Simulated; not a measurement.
# ZrO2: B on a O site, part 2 of 4

What does B on a O site do to the electrons of ZrO2 (P4_2/nmc host)? The defect is relaxed in a supercell and its densities are compared with the perfect crystal's.

DFT PBE, scalar-relativistic, plane waves, PAW.

### Step 3. Relaxing the defect cell

Atoms within 3.2 Å of the site are nudged at random by about 0.03 Å, and the nearest get small starting moments, so that symmetry and spin can break.

Edit input.yaml of step 2 so:

```diff
@@ -6,5 +6,5 @@
   atoms:
-    - { symbol: Zr, position: [0.0, 0.0, 0.0] }
+    - { symbol: Zr, position: [0.0027106975, -0.0016256631, 0.002324494], spin: 0.5 }
     - { symbol: Zr, position: [0.5, 0.5, 0.0] }
-    - { symbol: Zr, position: [0.75, 0.75, 0.75] }
+    - { symbol: Zr, position: [0.7485554921, 0.7459710723, 0.7480392997], spin: 0.5 }
     - { symbol: Zr, position: [0.25, 0.25, 0.75] }
@@ -14,3 +14,3 @@
     - { symbol: Zr, position: [0.75, 0.75, 0.25] }
-    - { symbol: Zr, position: [0.75, 0.25, 0.75] }
+    - { symbol: Zr, position: [0.7495641426, 0.2460459281, 0.753714836], spin: 0.5 }
     - { symbol: Zr, position: [0.25, 0.75, 0.75] }
@@ -21,4 +21,4 @@
     - { symbol: Zr, position: [0.0, 0.5, 0.0] }
-    - { symbol: Zr, position: [0.5, 0.0, 0.0] }
-    - { symbol: O, position: [0.7735, 0.9765, 0.875] }
+    - { symbol: Zr, position: [0.4985456101, 2.23807e-05, 0.0010375596], spin: 0.5 }
+    - { symbol: B, position: [0.7687779627, 0.9707750604, 0.8789198031], spin: 0.5 }
     - { symbol: O, position: [0.2735, 0.4765, 0.875] }
@@ -30,4 +30,4 @@
     - { symbol: O, position: [0.5235, 0.7265, 0.125] }
-    - { symbol: O, position: [0.5235, 0.2265, 0.875] }
-    - { symbol: O, position: [0.0235, 0.7265, 0.875] }
+    - { symbol: O, position: [0.524263105, 0.2300503237, 0.8751170416] }
+    - { symbol: O, position: [0.0198503925, 0.7248828777, 0.8739160859] }
     - { symbol: O, position: [0.2735, 0.9765, 0.625] }
@@ -38,5 +38,5 @@
     - { symbol: O, position: [0.2735, 0.9765, 0.125] }
-    - { symbol: O, position: [0.9765, 0.2735, 0.875] }
-    - { symbol: O, position: [0.4765, 0.7735, 0.875] }
-    - { symbol: O, position: [0.7265, 0.0235, 0.625] }
+    - { symbol: O, position: [0.9820688034, 0.2694592245, 0.8743612501] }
+    - { symbol: O, position: [0.4686022133, 0.7734600328, 0.8736924383] }
+    - { symbol: O, position: [0.7190439, 0.0309226459, 0.6212960978] }
     - { symbol: O, position: [0.2265, 0.5235, 0.625] }
@@ -45,3 +45,3 @@
     - { symbol: O, position: [0.2265, 0.5235, 0.125] }
-    - { symbol: O, position: [0.7265, 0.0235, 0.125] }
+    - { symbol: O, position: [0.7239052495, 0.0254344873, 0.1312989395] }
     - { symbol: O, position: [0.7265, 0.5235, 0.875] }
@@ -54,2 +54,4 @@
     - { symbol: O, position: [0.4765, 0.2735, 0.125] }
+magnetization:
+  spin_polarized: true
 basis:
@@ -67,5 +69,10 @@
   stress: false
-  eigenvalues: true
+  eigenvalues: false
   bader: false
-  write_density: true
+  write_density: false
   volumetric_format: npy
+  populations: true
+relax:
+  adjacent_minimum: "off"
+  max_steps: 30
+  f_tol: 0.05
```

Run with:

```console
dft run input.yaml --threads 4 --pin off --max-ram 10240MiB --backend cpu --events-out ev --progress --plain --runs-dir out
```

Log:

```text
settings of this run that can trade accuracy for cost: output.eigenvalues: false. Do not mix this run's numbers with those of runs without the same settings; the input reference describes each key
Warning: RAYON_NUM_THREADS=4 ignored (pool sized by the plan → 4); use --threads N
Engine: dft, aarch64-unknown-linux-gnu
Pseudopotentials: kind: paw
Pseudopotential: Zr, paw, valence charge 12, recommended cutoff 420 eV (normal), Zr.paw
Pseudopotential: B, paw, valence charge 3, recommended cutoff 420 eV (normal), B.paw
Pseudopotential: O, paw, valence charge 6, recommended cutoff 420 eV (normal), O.paw
Functional definition: PBE
  parameter kappa = 0.804
  parameter beta = 0.06672455060314922
  exchange = pbe_x(kappa = kappa, mu = beta*pi^2/3)
  correlation = pbe_c(beta = beta)
Crystal: 48 atoms, lattice volume = 535.589 Å³
Basis set: ecut = 420 eV, 10397 PW (Γ), exchange–correlation on 100×100×144 points (8 copies of the dense FFT grid, shifted against one another)
Bands: 240, of which v1, the nominal top of the filled ones, is band 191 counted from 1 (190 counted from 0)
Symmetry: 1 space group operations
Space group: P1 (ITA 1), of the structure as read, at distance tolerance 8.1e-5 Å
Magnetic group: BNS 1.1 (UNI 1), of the structure as read, at distance tolerance 8.1e-5 Å
k-points: 4
Non-local potential: Zr, projectors of the file, l = 0: 3, l = 1: 2, l = 2: 2, l = 3: 2
Non-local potential: B, projectors of the file, l = 0: 2, l = 1: 2, l = 2: 1
Non-local potential: O, projectors of the file, l = 0: 2, l = 1: 2, l = 2: 1
PAW form: soft (Blöchl's): semilocal exchange-correlation on the pseudo side does not see the compensation charge
PAW one-centre angular grid: Zr, 590 points (default); XC on 64 Gauss nodes
PAW one-centre angular grid: B, 110 points (default); XC on 64 Gauss nodes
PAW one-centre angular grid: O, 110 points (default); XC on 64 Gauss nodes
Initial density: superposition of atomic densities (chi_scale 0.1, normalization cell, long waves kept (reshape's long-wave potential 0.44 eV rms))
Starting moments: Σ|m| = 2.5 μB on 5 of 48 sites
Initial wavefunctions: pseudopotential atomic-orbital guess
Functional: x = pbe(κ = 0.804, μ = 0.2195149727645171), c = pbe(β = 0.06672455060314922)
SCF iter   1: F=—  HF=-84761.398539 eV  |F-HF|=—  |Δ(HF+E_count)|=         —  Δρ=3.18e-2 (↑3.18e-2 ↓2.91e-2)  dr2=2.91e1  dr2_m=2.08e-1  M=2.012 μB ∫|m|=2.115 μB  β_m=0.30  ethr=3.10e-3  ⟨swp⟩=4.4  Hψ=6834  notcnv=0  defer=129
Mixer restart at iter 1: flushing history
preconditioner: auto → Kerker (q_TF=auto, 2.578 Å⁻¹)  [metal: Δε(μ)=0.013 eV  Ē_g=16.726 eV  σ=0.050 eV  W_gap=0.15  n_scr=144 (ndim 8)  ℏωp=30.0 eV  f_vac=0.000  D(μ)=13.70/eV (n_scr^D=98)]
spin=Collinear: Kerker preconditioning applied to the charge; magnetization (m = ρ↑ − ρ↓) channel mixes plain (no charge-response kernel on spin).
SCF iter   2: F=—  HF=-84762.554822 eV  |F-HF|=—  |Δ(HF+E_count)|=    1.16e0  Δρ=2.55e-2 (↑2.55e-2 ↓2.18e-2)  dr2=2.08e1  dr2_m=1.96e-1  M=2.479 μB ∫|m|=2.522 μB  β_m=0.65  ethr=3.10e-3  ⟨swp⟩=2.0  Hψ=2659  notcnv=0  defer=184
SCF iter   3: F=—  HF=-84762.684758 eV  |F-HF|=—  |Δ(HF+E_count)|=   1.30e-1  Δρ=8.41e-3 (↑8.41e-3 ↓7.65e-3)  dr2=4.55e0  dr2_m=1.22e-2  M=3.000 μB ∫|m|=3.047 μB  β_m=0.67  ethr=3.10e-3  ⟨swp⟩=3.4  Hψ=2812  notcnv=0  defer=321
SCF iter   4: F=—  HF=-84761.791215 eV  |F-HF|=—  |Δ(HF+E_count)|=   8.94e-1  Δρ=5.35e-3 (↑5.35e-3 ↓4.10e-3)  dr2=1.03e0  dr2_m=2.89e-2  M=3.000 μB ∫|m|=3.093 μB  β_m=0.83  ethr=1.19e-3  ⟨swp⟩=2.2  Hψ=3028  notcnv=0  defer=340
SCF iter   5: F=—  HF=-84762.333597 eV  |F-HF|=—  |Δ(HF+E_count)|=   5.42e-1  Δρ=2.32e-3 (↑2.32e-3 ↓2.14e-3)  dr2=3.58e-1  dr2_m=3.89e-3  M=3.000 μB ∫|m|=3.042 μB  β_m=0.85  ethr=2.69e-4  ⟨swp⟩=2.6  Hψ=3051  notcnv=0  defer=340
SCF iter   6: F=—  HF=-84762.306414 eV  |F-HF|=—  |Δ(HF+E_count)|=   2.72e-2  Δρ=1.51e-3 (↑1.51e-3 ↓1.39e-3)  dr2=1.61e-1  dr2_m=1.54e-3  M=3.000 μB ∫|m|=3.037 μB  β_m=0.83  ethr=9.40e-5  ⟨swp⟩=2.0  Hψ=2653  notcnv=0  defer=340
preconditioner: auto → Resta (q_TF=auto, 2.578 Å⁻¹)  ε∞=4.2  [insulator: Δε(μ)=0.716 eV  Ē_g=16.674 eV  σ=0.050 eV  W_gap=1.00  n_scr=144 (ndim 8)  ℏωp=30.0 eV  f_vac=0.014  D(μ)=0.00/eV (n_scr^D=0)  ε∞_Penn≈4.2]
spin=Collinear: Resta preconditioning applied to the charge; magnetization (m = ρ↑ − ρ↓) channel mixes plain (no charge-response kernel on spin).
SCF iter   7: F=—  HF=-84762.297201 eV  |F-HF|=—  |Δ(HF+E_count)|=         —  Δρ=1.17e-3 (↑1.14e-3 ↓1.17e-3)  dr2=2.29e-2  dr2_m=2.47e-4  M=3.000 μB ∫|m|=3.036 μB  β_m=0.83  ethr=4.22e-5  ⟨swp⟩=2.0  Hψ=2742  notcnv=0  defer=340
SCF iter   8: F=—  HF=-84762.297904 eV  |F-HF|=—  |Δ(HF+E_count)|=   7.03e-4  Δρ=3.27e-4 (↑3.27e-4 ↓3.06e-4)  dr2=2.67e-3  dr2_m=1.87e-5  M=3.000 μB ∫|m|=3.036 μB  β_m=0.82  ethr=6.00e-6  ⟨swp⟩=2.2  Hψ=3235  notcnv=0  defer=333
SCF iter   9: F=—  HF=-84762.297961 eV  |F-HF|=—  |Δ(HF+E_count)|=   5.73e-5  Δρ=2.49e-4 (↑2.29e-4 ↓2.49e-4)  dr2=1.05e-3  dr2_m=6.81e-6  M=3.000 μB ∫|m|=3.036 μB  β_m=0.76  ethr=7.02e-7  ⟨swp⟩=2.0  Hψ=2932  notcnv=0  defer=333
SCF iter  10: F=—  HF=-84762.297930 eV  |F-HF|=—  |Δ(HF+E_count)|=   3.17e-5  Δρ=8.81e-5 (↑8.36e-5 ↓8.81e-5)  dr2=1.60e-4  dr2_m=7.19e-7  M=3.000 μB ∫|m|=3.036 μB  β_m=0.77  ethr=2.75e-7  ⟨swp⟩=2.0  Hψ=2808  notcnv=0  defer=333
SCF iter  11: F=—  HF=-84762.297956 eV  |F-HF|=—  |Δ(HF+E_count)|=   2.65e-5  Δρ=2.50e-5 (↑2.28e-5 ↓2.50e-5)  dr2=1.34e-5  dr2_m=2.89e-8  M=3.000 μB ∫|m|=3.036 μB  β_m=0.82  ethr=4.21e-8  ⟨swp⟩=2.0  Hψ=2684  notcnv=0  defer=333
SCF iter  12: F=-84762.297961 eV  HF=-84762.297964 eV  |F-HF|=2.47e-6  |Δ(HF+E_count)|=   7.78e-6  Δρ=1.52e-5 (↑1.46e-5 ↓1.52e-5)  dr2=4.24e-6  dr2_m=6.27e-9  M=3.000 μB ∫|m|=3.036 μB  ethr=3.51e-9  ⟨swp⟩=1.0  Hψ=4884  notcnv=0
SCF 1 converged in 12 iterations: F = -84762.297961 eV  dr2 = 4.24e-6
relax step   1: F+E_penalty+E_count = -84762.29796136 eV  Δ(F+E_penalty+E_count) = +0.000e0 eV  max|allowed force component| = 2.443e0 eV/Å  Δτ_max = 0.0000 Å  (12 SCF iters, dr2 threshold 6.25e-5 eV, accepted)
[... 13 lines left out ...]
relax step   2: F+E_penalty+E_count = -84762.70087076 eV  Δ(F+E_penalty+E_count) = -4.029e-1 eV  max|allowed force component| = 7.177e-1 eV/Å  Δτ_max = 0.1295 Å  (6 SCF iters, dr2 threshold 1.00e-4 eV, accepted)
[... 10 lines left out ...]
relax step   3: F+E_penalty+E_count = -84762.72927134 eV  Δ(F+E_penalty+E_count) = -2.840e-2 eV  max|allowed force component| = 5.860e-1 eV/Å  Δτ_max = 0.2000 Å  (7 SCF iters, dr2 threshold 3.22e-5 eV, accepted)
[... 9 lines left out ...]
relax step   4: F+E_penalty+E_count = -84762.88892876 eV  Δ(F+E_penalty+E_count) = -1.597e-1 eV  max|allowed force component| = 6.313e-2 eV/Å  Δτ_max = 0.1109 Å  (6 SCF iters, dr2 threshold 2.96e-5 eV, accepted)
[... 12 lines left out ...]
relax step   5: F+E_penalty+E_count = -84762.88884779 eV  Δ(F+E_penalty+E_count) = +8.097e-5 eV  max|allowed force component| = 3.185e-2 eV/Å  Δτ_max = 0.0321 Å  (9 SCF iters, accepted)
SCF converged after 9 iterations
Magnetization: 3.0000 μB (192.0000 up, 189.0000 down)
Absolute magnetization: 3.0329 μB (∫|ρ↑−ρ↓|, with the PAW one-centre terms)
Spin contamination: 0.0067 ħ² per cell (⟨S²⟩ above its minimum at these occupations)
Per-site moments (μB) at R_I (Å): [(0.10130270728856625, 0.8430121258703959), (0.0038279171449736335, 0.8554460252809356), (0.10111271460532388, 0.8429828953427306), (0.004004217415581363, 0.8574084330549664), (0.0008157207429148922, 0.8540018149700801), (0.001135967139710328, 0.8525211372822877), (0.0007775349749014527, 0.8550840208476694), (0.0011913082500172958, 0.8525460370537336), (0.05455133747233756, 0.8606172740619904), (0.006989639732590394, 0.8479366682216551), (0.004255251343316508, 0.8529219082815148), (0.002497539681042521, 0.847874783869538), (0.0024526039217667136, 0.8517944706144939), (0.004155798151110478, 0.8569748033523874), (0.00729366327027531, 0.8461028486315803), (0.049589531568134594, 0.8577183453503644), (1.0312599623317253, 0.9261979746621062), (0.010487699361169852, 0.8554460252809356), (0.005698942745809682, 0.8429828953427306), (0.0035115549375793315, 0.8525211372822877), (0.0004904242895637425, 0.8540018149700801), (0.008072748190961413, 0.8540070484385236), (0.005551528738320734, 0.8430121258703959), (0.0033128307835990317, 0.8525460370537336), (0.06292766453112848, 0.8577183453503644), (0.04710834285251625, 0.8461028486315803), (0.00040095463420070977, 0.8596276214540266), (0.03760486497019191, 0.8522479199978463), (0.001291341372124188, 0.8497370452140857), (0.0016176780253899408, 0.8599687804569421), (0.00035395969207688017, 0.8552346541618321), (0.03801599705506465, 0.8548168257519808), (0.061982516165831086, 0.8502235175197387), (0.058122049001740075, 0.8557667313957825), (0.06549368668701369, 0.8529219082815148), (0.0005314526902932249, 0.847874783869538), (0.0015913351652302422, 0.8541003037940667), (0.0016215877940767036, 0.8518104354293276), (0.0005496293283002248, 0.8517944706144939), (0.0646873184196862, 0.8569748033523874), (0.004933296175085906, 0.8477713447787265), (0.005837899889826346, 0.850143995407534), (0.00033938562513830906, 0.8564286802092902), (0.00907205004505159, 0.8522057181166833), (0.004463759016813068, 0.8553170990575609), (0.004482285839414536, 0.853221287926859), (0.007330477783085737, 0.849829596875222), (0.0003756610776616315, 0.856423995257832)]
Free energy (F): -84762.888848 eV
Harris-Foulkes:  -84762.888848 eV  (|F-HF|=2.54e-8)
Internal energy: -84762.888848 eV  (E = F + TS)
E sigma→0 (E₀):  -84762.888848 eV
Fermi energy:    13.841330 eV
--- Per-component energies (eV) ---
  E_band       = -1078.118917
  E_kinetic    = 10897.520444
  E_local      = -18641.013463  (includes V_loc(G=0)·N_el)
  E_nonlocal   = 2714.252445
  E_hartree    = 6198.329825
  E_xc         = -4953.323751
  E_vxc        = -6074.122721  (∫ρ·V_xc dr)
  E_paw        = -52226.453644  (= ΣΔE_a)
  E_vpaw       = -2371.489481  (= ΣTr[D̂ρ^β])
  E_aug_tail   = 0.077830  (compensation charges beyond the density's cutoff)
  E_ewald      = -28752.278534
  E_smearing   = -0.000000  (= −TS)
  E_closure    = -0.000000  (closes the sum)
  Σ components = -84762.888848   (vs F -84762.888848, Δ=0.00e0)
--- Forces (eV/Å), atoms counted from 1 ---
  atom   1  Zr    -0.00803895    -0.01145651    -0.01513420
  atom   2  Zr     0.00940291    -0.00932042     0.00358152
  atom   3  Zr    -0.00896806     0.01621564     0.00030252
  atom   4  Zr    -0.00105477    -0.00360135    -0.01912888
  atom   5  Zr    -0.01965918    -0.00182721     0.00096567
  atom   6  Zr    -0.00248890     0.01171224    -0.00102654
  atom   7  Zr    -0.00570514     0.00814996    -0.02118986
  atom   8  Zr    -0.00668740     0.00822898     0.00899046
  atom   9  Zr    -0.00202022     0.01663988     0.00263256
  atom  10  Zr    -0.01078504    -0.01134590    -0.00753875
  atom  11  Zr    -0.00097669     0.01719753     0.00719584
  atom  12  Zr     0.00235215    -0.00274464    -0.00070418
  atom  13  Zr     0.01468817    -0.00242075    -0.01511273
  atom  14  Zr    -0.00117966    -0.00837549     0.00059754
  atom  15  Zr     0.01534968    -0.00058018     0.01837822
  atom  16  Zr    -0.01607830     0.01745596     0.03185306
  atom  17  B     -0.01932617     0.00369165    -0.01765775
  atom  18  O     -0.00567018     0.01961689     0.00852486
  atom  19  O      0.00765840    -0.01240990    -0.00251429
  atom  20  O      0.01024434    -0.01270719     0.00226520
  atom  21  O     -0.00808049     0.00013151     0.00305801
  atom  22  O     -0.01046340     0.00354839     0.00076407
  atom  23  O     -0.00657352    -0.00928985     0.00721645
  atom  24  O      0.00317048    -0.00874961    -0.00491082
  atom  25  O      0.01187749     0.01651452     0.01149061
  atom  26  O      0.02503717     0.00367333     0.01665513
  atom  27  O      0.00583174    -0.00299272    -0.01314985
  atom  28  O     -0.02020223    -0.00755557     0.00483541
  atom  29  O      0.00502016    -0.00574377    -0.00007681
  atom  30  O      0.01918557     0.00412860    -0.00337297
  atom  31  O      0.00397857    -0.00063763     0.00342792
  atom  32  O     -0.00760360    -0.00160179     0.00237606
  atom  33  O     -0.02453589     0.00458604     0.00249447
  atom  34  O      0.00198833     0.00523285     0.01010226
  atom  35  O     -0.00738228    -0.00925768     0.00375400
  atom  36  O     -0.00599921    -0.00553849     0.00768746
  atom  37  O      0.00065217    -0.00129725     0.00009178
  atom  38  O     -0.00998831    -0.00113117     0.00675395
  atom  39  O     -0.00185462    -0.00998834    -0.00035076
  atom  40  O     -0.00070741    -0.00911666    -0.00150511
  atom  41  O     -0.01125093    -0.01302112    -0.01244698
  atom  42  O      0.00773845    -0.01207788    -0.01182713
  atom  43  O      0.01572536    -0.00142182     0.00061349
  atom  44  O      0.02878143     0.01445414    -0.00686724
  atom  45  O     -0.00151917    -0.01041355    -0.00051900
  atom  46  O      0.00241837    -0.00314888    -0.00660535
  atom  47  O      0.01613316     0.00775899     0.00645498
  atom  48  O      0.01750351     0.01085324    -0.01142994
  max |Σ_I F_I| component: 6.21e-5 eV/Å
--- Relaxed structure (5 steps of the walk, 5 accepted, 0 SCFs on fresh bases) ---
  F+E_penalty+E_count = -84762.88884779 eV   max|allowed force component| = 3.185e-2 eV/Å
  atoms:
    - { symbol: Zr, position: [0.01350162850676741, 0.0008042398929089273, 0.01277354367043892] }
    - { symbol: Zr, position: [0.5024984955959475, 0.5005295846651885, -0.00036717027804783475] }
    - { symbol: Zr, position: [0.744681398459359, 0.7367523078933382, 0.7387117692631526] }
    - { symbol: Zr, position: [0.24664051340087545, 0.24720712187230376, 0.7514135700613938] }
    - { symbol: Zr, position: [0.5002906922595323, 0.4974646316807813, 0.4972086910686057] }
    - { symbol: Zr, position: [-0.0046393595759713245, 0.0004962532929674744, 0.5021009486181909] }
    - { symbol: Zr, position: [0.251709871625606, 0.24862762410227987, 0.25322445286790074] }
    - { symbol: Zr, position: [0.7479774912575161, 0.753321818359477, 0.24910668285348525] }
    - { symbol: Zr, position: [0.7470572714795701, 0.256857124148303, 0.7474156022501919] }
    - { symbol: Zr, position: [0.247837447288956, 0.7465758930675335, 0.7514808393919061] }
    - { symbol: Zr, position: [0.49473654030121716, -0.00013487616421473114, 0.5013790946819134] }
    - { symbol: Zr, position: [0.004228493388234195, 0.5000700233343665, 0.4984760667837109] }
    - { symbol: Zr, position: [0.2483539841253508, 0.7448785643798848, 0.25246696933387647] }
    - { symbol: Zr, position: [0.7490299502143243, 0.2529804281892211, 0.2494752714341635] }
    - { symbol: Zr, position: [0.003576323189025593, 0.499281965978417, -0.0002771471510546464] }
    - { symbol: Zr, position: [0.4950920278695159, 0.0007811427584628883, 0.0020746315057643544] }
    - { symbol: B, position: [0.7737143006393443, 0.9806073519417553, 0.8737008258053321] }
    - { symbol: O, position: [0.2777967907205309, 0.47410064241784833, 0.8746549726120282] }
    - { symbol: O, position: [0.516149497308442, 0.7237930270099537, 0.6214538957886803] }
    - { symbol: O, position: [0.02079825682850818, 0.22614644484508767, 0.6251489420273966] }
    - { symbol: O, position: [0.2729668487499801, 0.47735822688027707, 0.3747308206776309] }
    - { symbol: O, position: [0.7738034573356939, 0.9773263586989686, 0.3742155634247598] }
    - { symbol: O, position: [0.026488111999374758, 0.23116544197244834, 0.12820776258021233] }
    - { symbol: O, position: [0.5239275881302041, 0.7270398661242057, 0.12464774563246894] }
    - { symbol: O, position: [0.5246260355382583, 0.22473368510151415, 0.8758387706284367] }
    - { symbol: O, position: [0.02679829953146523, 0.7228807157621597, 0.877103104126957] }
    - { symbol: O, position: [0.2738282678964556, 0.9785864703725087, 0.631727161920537] }
    - { symbol: O, position: [0.7714476089843234, 0.4775571781540469, 0.6147197949751251] }
    - { symbol: O, position: [0.022645662853445603, 0.7261163888063108, 0.3763751077275812] }
    - { symbol: O, position: [0.5227263977026302, 0.22560186847844738, 0.3757347647501621] }
    - { symbol: O, position: [0.7720007389708294, 0.47385952790646635, 0.11816246523090429] }
    - { symbol: O, position: [0.27420995562976747, 0.9767799765370804, 0.1345639032618786] }
    - { symbol: O, position: [0.9797077228272457, 0.2785579459879682, 0.8729601421687682] }
    - { symbol: O, position: [0.4740630327431996, 0.7719185623266787, 0.8752780066922858] }
    - { symbol: O, position: [0.723422927201677, 0.022456794604234886, 0.6219469016441487] }
    - { symbol: O, position: [0.22361731951530042, 0.5208685257918364, 0.6257489470286689] }
    - { symbol: O, position: [0.47494511744523904, 0.7759738872783541, 0.3746886031348125] }
    - { symbol: O, position: [0.9746878655323488, 0.27576465973583225, 0.3748586451248186] }
    - { symbol: O, position: [0.2292635876215675, 0.5246645955127227, 0.1243249955666676] }
    - { symbol: O, position: [0.7281221006973708, 0.024715171084145393, 0.12676269069757168] }
    - { symbol: O, position: [0.7223237570667908, 0.5184557509866804, 0.866787110921073] }
    - { symbol: O, position: [0.23025938227566892, 0.025983171684970524, 0.8827153780992254] }
    - { symbol: O, position: [0.4754384499966832, 0.2763526493947675, 0.6259053175413122] }
    - { symbol: O, position: [0.9780442921042467, 0.7719636428213459, 0.6244698991372424] }
    - { symbol: O, position: [0.224673579906715, 0.02692745389985092, 0.3815051865823841] }
    - { symbol: O, position: [0.7205630543479766, 0.5228404029883169, 0.36761467470323267] }
    - { symbol: O, position: [0.9792434756794572, 0.7707034235059764, 0.12947291915184023] }
    - { symbol: O, position: [0.47451131553343406, 0.27360471423602195, 0.1260290098802657] }
--- Löwdin populations: 48 sites ---
  site symbol       q [e]    m [muB]
     0     Zr     10.6746     0.2413
     1     Zr     10.5429     0.0090
     2     Zr     10.6752     0.2411
     3     Zr     10.5416     0.0093
     4     Zr     10.5558     0.0023
     5     Zr     10.5520     0.0021
     6     Zr     10.5550     0.0022
     7     Zr     10.5532     0.0023
     8     Zr     10.6193     0.1225
     9     Zr     10.5508     0.0147
    10     Zr     10.5510     0.0083
    11     Zr     10.5641     0.0052
    12     Zr     10.5593     0.0051
    13     Zr     10.5470     0.0081
    14     Zr     10.5574     0.0155
    15     Zr     10.6174     0.1126
    16      B      3.5569     1.5921
    17      O      6.6718     0.0096
    18      O      6.6589     0.0069
    19      O      6.6706     0.0044
    20      O      6.6676     0.0006
    21      O      6.6699     0.0076
    22      O      6.6603     0.0067
    23      O      6.6715     0.0041
    24      O      6.6460     0.0648
    25      O      6.6516     0.0503
    26      O      6.6765     0.0004
    27      O      6.6547     0.0519
    28      O      6.6716     0.0014
    29      O      6.6754     0.0018
    30      O      6.6771     0.0004
    31      O      6.6562     0.0524
    32      O      6.6546     0.0664
    33      O      6.6572     0.0619
    34      O      6.6600     0.0692
    35      O      6.6690     0.0005
    36      O      6.6755     0.0018
    37      O      6.6750     0.0018
    38      O      6.6695     0.0006
    39      O      6.6600     0.0682
    40      O      6.6622     0.0060
    41      O      6.6645     0.0070
    42      O      6.6779     0.0006
    43      O      6.6669     0.0104
    44      O      6.6756     0.0051
    45      O      6.6737     0.0051
    46      O      6.6640     0.0085
    47      O      6.6764     0.0006
  spilling = 0.004107 (of n_electrons = 381.000000)
settings of this run that can trade accuracy for cost: output.eigenvalues: false. Do not mix this run's numbers with those of runs without the same settings; the input reference describes each key
```

It took 2.1 min on 4 threads of Arm Neoverse V1, shared host; peak memory 2.8 GiB.

```
step  energy from step 1 (eV)  largest force component (eV/Å)
   1                    0.000                           2.443
   2                   -0.403                           0.718
   3                   -0.431                           0.586
   4                   -0.591                           0.063
   5                   -0.591                           0.032
```

[end of part 2 of 4]
